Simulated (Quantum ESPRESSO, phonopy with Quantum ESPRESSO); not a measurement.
# BAs (F-43m): phonons against volume

Aim: how the vibrations of BAs shift with volume, and the expansion that follows.

What experiment has found for this phase:
- volume expansion coefficient 11.55 1e-6/K near room temperature (given in “Basic Physical Properties of Cubic Boron Arsenide (three times its linear coefficient)”, 2019, arxiv:1911.11281)
- volume expansion coefficient 10.8 1e-6/K near room temperature (given in “Thermal expansion coefficients of high thermal conducting BAs and BP materials (three times its linear coefficient)”, 2019, arxiv:1906.04101)

Calculated with Quantum ESPRESSO 7.5; DFT LDA, scalar-relativistic, plane waves, GBRV ultrasoft pseudopotentials.

This is a report of a sequence of runs, with most program output left out.

### Step 1. The starting structure

Symmetry: F-43m, No. 216, cubic system. The conventional cell has a = 4.777 Å, b = 4.777 Å, c = 4.777 Å, α = 90.00°, β = 90.00°, γ = 90.00°. Nearest to B lie 4 As at 2.07 Å. Nearest to As lie 4 B at 2.07 Å. Farther neighbours are not listed.

### Step 2. Probe on a coarse mesh

Before spending time, one coarse run tells the gap and the pressure of the starting cell.

File probe.in:

```
&CONTROL
  calculation = 'scf'
  prefix      = 'x'
  outdir      = './tmp'
  pseudo_dir  = './pseudo'
  tprnfor     = .true.
  tstress     = .true.
  verbosity   = 'high'
/
&SYSTEM
  ibrav       = 0
  nat         = 2
  ntyp        = 2
  ecutwfc     = 40.0
  ecutrho     = 240.0
  occupations = 'smearing'
  smearing    = 'gaussian'
  degauss     = 0.01
/
&ELECTRONS
  conv_thr         = 1.0d-07
  mixing_beta      = 0.7
  electron_maxstep = 100
/
ATOMIC_SPECIES
 B      10.8100  B.upf
 As     74.9216  As.upf
CELL_PARAMETERS angstrom
     0.000000000    2.388500000    2.388500000
     2.388500000    0.000000000    2.388500000
     2.388500000    2.388500000    0.000000000
ATOMIC_POSITIONS crystal
 B      0.000000000   0.000000000   0.000000000
 As     0.250000000   0.250000000   0.250000000
K_POINTS automatic
 6 6 6 0 0 0
```

On the command line:

```console
$ OMP_NUM_THREADS=1 mpirun -n 8 pw.x -nk 8 -in probe.in > probe.out
```

The job ended after 1.2 s (8 MPI ranks of Arm Neoverse V1, shared host; 8.7 s of CPU time).

A gap read on the k-mesh alone can miss the band edges.

This step gave:

- volume per atom: 13.63 Å³
- pressure: -2.55 GPa
- gap on the k-mesh: 1.222 eV

The start is under -2.5 GPa at this level and looks like an insulator or semiconductor on this mesh.

### Step 3. Relaxation

Phonons are second derivatives about a minimum, so cell and atoms are relaxed first, inside the symmetry of the start.

File relax.in:

```
&CONTROL
  calculation   = 'vc-relax'
  prefix        = 'x'
  outdir        = './tmp'
  pseudo_dir    = './pseudo'
  tprnfor       = .true.
  tstress       = .true.
  forc_conv_thr = 2.0d-05
  etot_conv_thr = 1.0d-07
  nstep         = 40
/
&SYSTEM
  ibrav       = 0
  nat         = 2
  ntyp        = 2
  ecutwfc     = 40.0
  ecutrho     = 240.0
  occupations = 'fixed'
  nbnd        = 6
/
&ELECTRONS
  conv_thr         = 1.0d-11
  mixing_beta      = 0.7
  electron_maxstep = 100
/
&IONS
/
&CELL
  press_conv_thr = 0.1
/
ATOMIC_SPECIES
 B      10.8100  B.upf
 As     74.9216  As.upf
CELL_PARAMETERS angstrom
     0.000000000    2.388500000    2.388500000
     2.388500000    0.000000000    2.388500000
     2.388500000    2.388500000    0.000000000
ATOMIC_POSITIONS crystal
 B      0.000000000   0.000000000   0.000000000
 As     0.250000000   0.250000000   0.250000000
K_POINTS automatic
 6 6 6 0 0 0
```

On the command line:

```console
$ OMP_NUM_THREADS=1 mpirun -n 8 pw.x -nk 8 -in relax.in > relax.out
```

Elapsed: 3 s, on 8 MPI ranks; 23 s of CPU time.

The steps of the relaxation:

| step | energy less that of the first step (eV) | largest force (eV/Å) | volume (Å³) |
| --- | --- | --- | --- |
| 1 | 0.0000 | 0.0000 | 27.25 |
| 2 | -0.0036 | 0.0000 | 26.90 |
| 3 | -0.0039 | 0.0000 | 26.77 |
| 4 | -0.0039 | 0.0000 | 26.77 |
| 5 | -0.0037 | 0.0000 | 26.77 |

| conventional cell, symmetrised | before | after | change |
| --- | --- | --- | --- |
| a (Å) | 4.777 | 4.749 | -0.6 % |
| b (Å) | 4.777 | 4.749 | -0.6 % |
| c (Å) | 4.777 | 4.749 | -0.6 % |
| volume (Å³/atom) | 13.63 | 13.38 | -1.8 % |

Final coordinates:

```cif
data_structure
_symmetry_space_group_name_H-M 'P 1'
_symmetry_Int_Tables_number 1
_cell_length_a 3.3577
_cell_length_b 3.3577
_cell_length_c 3.3577
_cell_angle_alpha 60.000
_cell_angle_beta 60.000
_cell_angle_gamma 60.000
_cell_volume 26.77
loop_
_atom_site_label
_atom_site_type_symbol
_atom_site_fract_x
_atom_site_fract_y
_atom_site_fract_z
_atom_site_occupancy
B1 B 0.00000 0.00000 0.00000 1
As2 As 0.25000 0.25000 0.25000 1
```

This step gave:

- volume per atom: 13.38 Å³
- pressure: -0.006000 GPa
- gap on the k-mesh: 1.209 eV

After the last step pw.x solved the final cell once more on a basis chosen for it, which moves the energy without moving the atoms.

### Step 4. Ground state at this cell

A tight ground state at this cell gives the energy of this member; its pressure is the stress at this cutoff, which can carry an offset from the finite basis.

File scf.in:

```
&CONTROL
  calculation = 'scf'
  prefix      = 'x'
  outdir      = './tmp'
  pseudo_dir  = './pseudo'
  tprnfor     = .true.
  tstress     = .true.
/
&SYSTEM
  ibrav       = 0
  nat         = 2
  ntyp        = 2
  ecutwfc     = 40.0
  ecutrho     = 240.0
  occupations = 'fixed'
  nbnd        = 6
/
&ELECTRONS
  conv_thr         = 1.0d-12
  mixing_beta      = 0.7
  electron_maxstep = 100
/
ATOMIC_SPECIES
 B      10.8100  B.upf
 As     74.9216  As.upf
CELL_PARAMETERS angstrom
     0.000000000    2.374283757    2.374283757
     2.374283757    0.000000000    2.374283757
     2.374283757    2.374283757    0.000000000
ATOMIC_POSITIONS crystal
 B      0.000000000   0.000000000   0.000000000
 As     0.250000000   0.250000000   0.250000000
K_POINTS automatic
 8 8 8 0 0 0
```

On the command line:

```console
$ OMP_NUM_THREADS=1 mpirun -n 8 pw.x -nk 8 -in scf.in > scf.out
```

Run time: 1.7 s. Hardware: 8 MPI ranks.

This step gave:

```yaml
pressure: -0.05000 GPa
gap_on_the_k_mesh: 1.120 eV
```

On a basis chosen for the relaxed cell the pressure is -0.050 GPa, small enough for phonons.

### Step 5. Zone-centre response

In a polar crystal the Born charges and ε∞ give the long-range dipole term that a finite supercell misses. They are those of this k-mesh and were not tested on a denser one; where the gap is small they converge slowly, and the LO modes with them.

File ph.in:

```
phonons
&INPUTPH
  prefix = 'x'
  outdir = './tmp'
  fildyn = 'x.dyn'
  tr2_ph = 1.0d-18
  epsil  = .true.
/
0.000000000 0.000000000 0.000000000
```

scf.in is that of step 4.

On the command line:

```console
$ OMP_NUM_THREADS=1 mpirun -n 8 ph.x -nk 8 -in ph.in > ph.out
```

Elapsed: 10 s, on 8 MPI ranks; 83 s of CPU time.

Numbers from this step:

```
Γ frequencies : -8.35, -8.35, -8.35, 701.9, 701.9, 701.9 cm⁻¹ (negative: imaginary)
Γ symmetry    : T_2 G_15 P_4 I+R, T_2 G_15 P_4 I+R, T_2 G_15 P_4 I+R, T_2 G_15 P_4 I+R, T_2 G_15 P_4 I+R, T_2 G_15 P_4 I+R
```

ε∞:

```
10.09  0.00  0.00
 0.00 10.09  0.00
 0.00  0.00 10.09
```

Born charge (rows field, columns displacement), before the sum rule (e), principal values of the symmetric part by kind of site:

| atom | atoms with these values | low | middle | high | mean |
| --- | --- | --- | --- | --- | --- |
| B1 | 1 | -0.5677 | -0.5677 | -0.5677 | -0.5677 |
| As2 | 1 | 0.4817 | 0.4817 | 0.4817 | 0.4817 |

In full for As2:

```
0.4817 0.0000 0.0000
0.0000 0.4817 0.0000
0.0000 0.0000 0.4817
```

The Born charges sum to zero within 0.086 e; the rest is removed before use. Acoustic frequencies in this log differ from zero by the error of the sum rule, which ph.x does not impose.

### Step 6. Forces on a displaced cell

One atom (for the harmonic constants) or a pair of atoms (for the cubic ones) is moved by a few hundredths of an ångström; the forces on all atoms give a column of force constants. The threshold is tight because the forces are small.

System of this step: BAs. The cell holds 54 atoms: 27 B and 27 As. Cell: a = 10.073 Å, b = 10.073 Å, c = 10.073 Å, α = 60.0°, β = 60.0°, γ = 60.0°. It derives from BAs, repeated 3×3×3.

File disp-00001.in:

```
&CONTROL
  calculation = 'scf'
  prefix      = 'x'
  outdir      = './tmp'
  pseudo_dir  = './pseudo'
  tprnfor     = .true.
  disk_io     = 'none'
/
&SYSTEM
  ibrav       = 0
  nat         = 54
  ntyp        = 2
  ecutwfc     = 40.0
  ecutrho     = 240.0
  occupations = 'fixed'
  nbnd        = 110
/
&ELECTRONS
  conv_thr         = 1.0d-11
  mixing_beta      = 0.7
  electron_maxstep = 100
/
ATOMIC_SPECIES
 B      10.8100  B.upf
 As     74.9216  As.upf
CELL_PARAMETERS angstrom
     0.000000000    7.122851271    7.122851271
     7.122851271    0.000000000    7.122851271
     7.122851271    7.122851271    0.000000000
ATOMIC_POSITIONS crystal
 B      0.001985460   0.000000000   0.000000000
 B      0.333333333   0.000000000   0.000000000
 B      0.666666667   0.000000000   0.000000000
 B      0.000000000   0.333333333   0.000000000
 B      0.333333333   0.333333333   0.000000000
 B      0.666666667   0.333333333   0.000000000
 B      0.000000000   0.666666667   0.000000000
 B      0.333333333   0.666666667   0.000000000
[... 42 atom lines left out ...]
 As     0.750000000   0.416666667   0.750000000
 As     0.083333333   0.750000000   0.750000000
 As     0.416666667   0.750000000   0.750000000
 As     0.750000000   0.750000000   0.750000000
K_POINTS automatic
 3 3 3 0 0 0
```

On the command line:

```console
$ OMP_NUM_THREADS=1 mpirun -n 4 pw.x -nk 4 -in disp-00001.in > disp-00001.out
```

Elapsed: 15 min, on 4 MPI ranks; 60 min of CPU time.

This step gave:

```
gap on the k-mesh : 1.142 eV
```

Force (size) by element, in eV/Å:

| element | atoms | mean | spread (r.m.s.) | least | largest |
| --- | --- | --- | --- | --- | --- |
| B | 27 | 0.017 | 0.065 | 0.001 | 0.346 |
| As | 27 | 0.016 | 0.038 | 0.000 | 0.151 |

The atoms with the largest values:

| atom | x, y, z (Å) | force (eV/Å) |
| --- | --- | --- |
| B1 | 0.00, 0.01, 0.01 | -0.009, -0.244, -0.244 |
| As28 | 1.19, 1.19, 1.19 | 0.068, 0.096, 0.096 |
| As30 | 1.19, 5.94, 5.94 | -0.060, 0.089, 0.089 |
| As34 | 5.94, 1.19, 5.94 | 0.001, 0.028, 0.029 |
| As46 | 5.94, 5.94, 1.19 | 0.001, 0.029, 0.028 |
| B7 | 4.75, 0.00, 4.75 | 0.007, -0.012, 0.007 |
| B19 | 4.75, 4.75, 0.00 | 0.007, 0.007, -0.012 |
| B20 | 4.75, 7.12, 2.37 | -0.007, -0.011, 0.007 |

At this level the gap is 1.14 eV on the k-mesh of the self-consistent run, which can miss the band edges.

### Step 7. A displaced supercell

disp-00002.in, as its differences from disp-00001.in of step 6:

```diff
@@ -30,3 +30,3 @@
 ATOMIC_POSITIONS crystal
- B      0.001985460   0.000000000   0.000000000
+ B      0.000000000   0.000000000   0.000000000
  B      0.333333333   0.000000000   0.000000000
@@ -57,3 +57,3 @@
  B      0.666666667   0.666666667   0.666666667
- As     0.083333333   0.083333333   0.083333333
+ As     0.085318793   0.083333333   0.083333333
  As     0.416666667   0.083333333   0.083333333
```

On the command line:

```console
$ OMP_NUM_THREADS=1 mpirun -n 4 pw.x -nk 4 -in disp-00002.in > disp-00002.out
```

Run time: 15 min. Hardware: 4 MPI ranks.

### Step 8. Phonons, V/V0 1

This step: DFT LDA, scalar-relativistic, plane waves, GBRV ultrasoft pseudopotentials (phonopy with Quantum ESPRESSO 4.10.0 / 7.5).

It took 15 min on 8 threads; 2 h of CPU time.

Numbers from this step:

* point group: -43m
* highest frequency: 736.7 cm⁻¹
* Debye temperature from the second moment: 936 K
* lowest frequency on the path: 0 cm⁻¹
* zero-point energy: 0.1648 eV/cell
* Γ frequencies: 0, 0, 0, 701.8, 701.8, 701.8 cm⁻¹ (negative: imaginary)

Phonopy, LO-TO term from ph.x's tensors. The phonon branches at the labelled points (cm⁻¹):

| point | branch 1 | branch 2 | branch 3 | branch 4 | branch 5 | branch 6 |
| --- | --- | --- | --- | --- | --- | --- |
| Γ | 0 | 0 | 0 | 702 | 702 | 706 |
| halfway | 150 | 150 | 232 | 670 | 670 | 725 |
| X | 189 | 189 | 319 | 628 | 628 | 737 |
| halfway | 188 | 208 | 312 | 629 | 632 | 732 |
| U | 186 | 244 | 290 | 632 | 641 | 723 |
| jump to K | 186 | 244 | 290 | 632 | 641 | 723 |
| halfway | 132 | 171 | 237 | 676 | 682 | 711 |
| Γ | 0 | 0 | 0 | 702 | 702 | 706 |
| halfway | 110 | 110 | 224 | 688 | 688 | 710 |
| L | 138 | 138 | 310 | 674 | 674 | 710 |
| halfway | 174 | 215 | 292 | 648 | 660 | 714 |
| W | 214 | 250 | 274 | 628 | 646 | 718 |
| halfway | 202 | 212 | 304 | 628 | 636 | 728 |
| X | 189 | 189 | 319 | 628 | 628 | 737 |

Harmonic. Thermo, by row:

| T (K) | F_vib (meV/atom) | S (J/mol-atom/K) | C_V (J/mol-atom/K) |
| --- | --- | --- | --- |
| 0 | 82.37 | 0 | 0 |
| 50 | 82.31 | 0.561 | 1.79 |
| 100 | 81.37 | 3.292 | 6.449 |
| 150 | 78.82 | 6.57 | 9.8 |
| 200 | 74.57 | 9.783 | 12.61 |
| 250 | 68.7 | 12.87 | 15.02 |
| 300 | 61.27 | 15.78 | 16.95 |
| 350 | 52.38 | 18.51 | 18.47 |
| 400 | 42.11 | 21.06 | 19.63 |
| 450 | 30.58 | 23.43 | 20.54 |
| 500 | 17.86 | 25.63 | 21.24 |
| 550 | 4.05 | 27.68 | 21.8 |
| 600 | -10.8 | 29.59 | 22.24 |
| 650 | -26.6 | 31.39 | 22.6 |
| 700 | -43.31 | 33.08 | 22.9 |
| 750 | -60.87 | 34.66 | 23.14 |
| 800 | -79.23 | 36.16 | 23.34 |
| 850 | -98.34 | 37.59 | 23.52 |
| 900 | -118.2 | 38.93 | 23.66 |
| 950 | -138.7 | 40.22 | 23.79 |
| 1000 | -159.8 | 41.44 | 23.89 |

The modes has structure finer than the step of the table below, so its rows give means over 25 cm⁻¹, whole bins alone (the curve runs from -10 to 769 cm⁻¹). Peaks (cm⁻¹: height): As 185.9: 0.0236, 283.8: 0.0227, 670.7: 0.00309; B 660.9: 0.0345, 714.8: 0.0467.

Phonopy on the run's constants, 21x21x21 mesh, Gaussian sigma 5.6 cm⁻¹. Table of modes by wavenumber; means over each step; values in 1/cm⁻¹/cell:

| wavenumber (cm⁻¹) | As | B |
| --- | --- | --- |
| 25 | 1.2e-4 | 1.7e-5 |
| 50 | 5.2e-4 | 7.2e-5 |
| 75 | 0.00127 | 1.7e-4 |
| 100 | 0.00275 | 3.5e-4 |
| 125 | 0.00670 | 7.8e-4 |
| 150 | 0.0143 | 0.00151 |
| 175 | 0.0203 | 0.00182 |
| 200 | 0.0171 | 0.00127 |
| 225 | 0.0107 | 6.5e-4 |
| 250 | 0.00871 | 4.5e-4 |
| 275 | 0.0160 | 3.3e-4 |
| 300 | 0.0130 | 1.5e-4 |
| 325 | 8.9e-4 | 4.8e-6 |
| 350 | 4.0e-8 | 0 |
| 375 | 0 | 0 |
| 400 | 0 | 0 |
| 425 | 0 | 0 |
| 450 | 0 | 0 |
| 475 | 0 | 0 |
| 500 | 0 | 0 |
| 525 | 0 | 0 |
| 550 | 0 | 0 |
| 575 | 0 | 0 |
| 600 | 4.0e-7 | 1.3e-5 |
| 625 | 6.4e-4 | 0.0107 |
| 650 | 0.00204 | 0.0322 |
| 675 | 0.00259 | 0.0262 |
| 700 | 0.00124 | 0.0167 |
| 725 | 0.00106 | 0.0258 |
| 750 | 1.3e-5 | 8.0e-4 |

No LO-TO term. Modes at Γ, with each element's share of the kinetic energy:

| mode | frequency (cm⁻¹) | symmetry | B % | As % |
| --- | --- | --- | --- | --- |
| 1 | 0.0 | T2 | 13 | 87 |
| 2 | 0.0 | T2 | 13 | 87 |
| 3 | 0.0 | T2 | 13 | 87 |
| 4 | 701.8 | T2 | 87 | 13 |
| 5 | 701.8 | T2 | 87 | 13 |
| 6 | 701.8 | T2 | 87 | 13 |

Displacements in mode 6 (701.8 cm⁻¹), the largest set to 1:
```
B1   0.00  1.00 -0.23
As2  0.00 -0.14  0.03
```

No mode is imaginary beyond numerical noise along the path.

The time given is that of the 2 pw.x runs on displaced cells behind this step.

The supercell is 8.2 Å across at its narrowest and was not tested against a larger one: only its own wavevectors are exact, and acoustic branches between them, with the entropy at low temperature, can be off.

### Step 9. Ground state at this cell, V/V0 1.015

This step: DFT LDA, scalar-relativistic, plane waves, GBRV ultrasoft pseudopotentials (Quantum ESPRESSO 7.5).

System of this step: BAs. Symmetry: F-43m, No. 216, cubic system. The conventional cell has a = 4.772 Å, b = 4.772 Å, c = 4.772 Å, α = 90.00°, β = 90.00°, γ = 90.00°. B has 4 As at 2.07 Å nearest. As has 4 B at 2.07 Å nearest. Farther neighbours are not listed.

Changes to scf.in since step 5:

```diff
@@ -26,5 +26,5 @@
 CELL_PARAMETERS angstrom
-     0.000000000    2.374283757    2.374283757
-     2.374283757    0.000000000    2.374283757
-     2.374283757    2.374283757    0.000000000
+     0.000000000    2.386096308    2.386096308
+     2.386096308    0.000000000    2.386096308
+     2.386096308    2.386096308    0.000000000
 ATOMIC_POSITIONS crystal
```

On the command line:

```console
$ OMP_NUM_THREADS=1 mpirun -n 8 pw.x -nk 8 -in scf.in > scf.out
```

Wall time 1.6 s (8 MPI ranks); 12 s of CPU time.

At this level the gap is 1.13 eV on the k-mesh of the self-consistent run, which can miss the band edges.

### Step 10. Born charges and dielectric tensor

ph.in is that of step 5.

scf.in is that of step 9.

On the command line:

```console
$ OMP_NUM_THREADS=1 mpirun -n 8 ph.x -nk 8 -in ph.in > ph.out
```

Run time: 11 s. Hardware: 8 MPI ranks; 84 s of CPU time.

The Born charges sum to zero within 0.087 e; the rest is removed before use. Acoustic frequencies in this log differ from zero by the error of the sum rule, which ph.x does not impose.

### Step 11. Forces on a displaced cell

System of this step: BAs. The cell holds 54 atoms: 27 B and 27 As. Its edges and angles: a = 10.123 Å, b = 10.123 Å, c = 10.123 Å, α = 60.0°, β = 60.0°, γ = 60.0°. It derives from BAs, repeated 3×3×3.

Changes to disp-00001.in since step 6:

```diff
@@ -26,7 +26,7 @@
 CELL_PARAMETERS angstrom
-     0.000000000    7.122851271    7.122851271
-     7.122851271    0.000000000    7.122851271
-     7.122851271    7.122851271    0.000000000
+     0.000000000    7.158288925    7.158288925
+     7.158288925    0.000000000    7.158288925
+     7.158288925    7.158288925    0.000000000
 ATOMIC_POSITIONS crystal
- B      0.001985460   0.000000000   0.000000000
+ B      0.001975631   0.000000000   0.000000000
  B      0.333333333   0.000000000   0.000000000
```

On the command line:

```console
$ OMP_NUM_THREADS=1 mpirun -n 4 pw.x -nk 4 -in disp-00001.in > disp-00001.out
```

Wall time 16 min (4 MPI ranks).

### Step 12. Phonons, V/V0 1.015

This step: DFT LDA, scalar-relativistic, plane waves, GBRV ultrasoft pseudopotentials (phonopy with Quantum ESPRESSO 4.10.0 / 7.5).

The job ended after 16 min (8 threads).

Phonopy, LO-TO term from ph.x's tensors. The phonon branches at the labelled points (cm⁻¹):

| point | branch 1 | branch 2 | branch 3 | branch 4 | branch 5 | branch 6 |
| --- | --- | --- | --- | --- | --- | --- |
| Γ | 0 | 0 | 0 | 691 | 691 | 694 |
| halfway | 149 | 149 | 229 | 658 | 658 | 714 |
| X | 189 | 189 | 314 | 614 | 614 | 724 |
| halfway | 188 | 207 | 307 | 615 | 618 | 720 |
| U | 186 | 242 | 286 | 619 | 628 | 710 |
| jump to K | 186 | 242 | 286 | 619 | 628 | 710 |
| halfway | 132 | 169 | 233 | 664 | 670 | 698 |
| Γ | 0 | 0 | 0 | 691 | 691 | 694 |
| halfway | 110 | 110 | 221 | 676 | 676 | 698 |
| L | 138 | 138 | 305 | 662 | 662 | 697 |
| halfway | 173 | 213 | 288 | 636 | 648 | 700 |
| W | 212 | 248 | 269 | 614 | 634 | 704 |
| halfway | 201 | 211 | 300 | 614 | 623 | 715 |
| X | 189 | 189 | 314 | 614 | 614 | 724 |

No mode is imaginary beyond numerical noise along the path. The highest zone-centre mode (no LO–TO term) moved by -1.5 % for a volume change of +1.5 %.

The time given is that of the 2 pw.x runs on displaced cells behind this step.

### Step 13. Ground state at this cell, V/V0 0.985

This step: DFT LDA, scalar-relativistic, plane waves, GBRV ultrasoft pseudopotentials (Quantum ESPRESSO 7.5).

System of this step: BAs. It takes space group F-43m (No. 216, cubic). Conventional cell: a = 4.725 Å, b = 4.725 Å, c = 4.725 Å, α = 90.00°, β = 90.00°, γ = 90.00°. Nearest to B lie 4 As at 2.05 Å. Nearest to As lie 4 B at 2.05 Å. Farther neighbours are not listed.

Changes to scf.in since step 10:

```diff
@@ -26,5 +26,5 @@
 CELL_PARAMETERS angstrom
-     0.000000000    2.386096308    2.386096308
-     2.386096308    0.000000000    2.386096308
-     2.386096308    2.386096308    0.000000000
+     0.000000000    2.362352481    2.362352481
+     2.362352481    0.000000000    2.362352481
+     2.362352481    2.362352481    0.000000000
 ATOMIC_POSITIONS crystal
```

On the command line:

```console
$ OMP_NUM_THREADS=1 mpirun -n 8 pw.x -nk 8 -in scf.in > scf.out
```

The job ended after 1.8 s (8 MPI ranks; 12 s of CPU time).

The run ends at a pressure of 2.25 GPa.

### Step 14. Born charges and dielectric tensor

ph.in is that of step 10.

scf.in is that of step 13.

On the command line:

```console
$ OMP_NUM_THREADS=1 mpirun -n 8 ph.x -nk 8 -in ph.in > ph.out
```

Run time: 10 s. Hardware: 8 MPI ranks.

The Born charges sum to zero within 0.085 e; the rest is removed before use. Acoustic frequencies in this log differ from zero by the error of the sum rule, which ph.x does not impose.

### Step 15. Forces on a displaced cell

System of this step: BAs. The cell holds 54 atoms: 27 B and 27 As. Its edges and angles: a = 10.023 Å, b = 10.023 Å, c = 10.023 Å, α = 60.0°, β = 60.0°, γ = 60.0°. It derives from BAs, repeated 3×3×3.

Changes to disp-00001.in since step 11:

```diff
@@ -26,7 +26,7 @@
 CELL_PARAMETERS angstrom
-     0.000000000    7.158288925    7.158288925
-     7.158288925    0.000000000    7.158288925
-     7.158288925    7.158288925    0.000000000
+     0.000000000    7.087057444    7.087057444
+     7.087057444    0.000000000    7.087057444
+     7.087057444    7.087057444    0.000000000
 ATOMIC_POSITIONS crystal
- B      0.001975631   0.000000000   0.000000000
+ B      0.001995488   0.000000000   0.000000000
  B      0.333333333   0.000000000   0.000000000
```

On the command line:

```console
$ OMP_NUM_THREADS=1 mpirun -n 4 pw.x -nk 4 -in disp-00001.in > disp-00001.out
```

The job ended after 14 min (4 MPI ranks; 56 min of CPU time).

[end of part 1 of 2]

[Logs are printed without paths, hosts, clocks, repeated set-up lines and the standing remarks that a program may print on its own settings, such as how far it seeks lower states.]

[Hosts, paths, dates, database ids (printed as entryN), source tags and the programs' standing remarks are cut or masked in the printed files.]

[A step with changed settings may run another functional than the one named; its input shows which.]

[Of the runs on displaced cells, only some may be shown.]
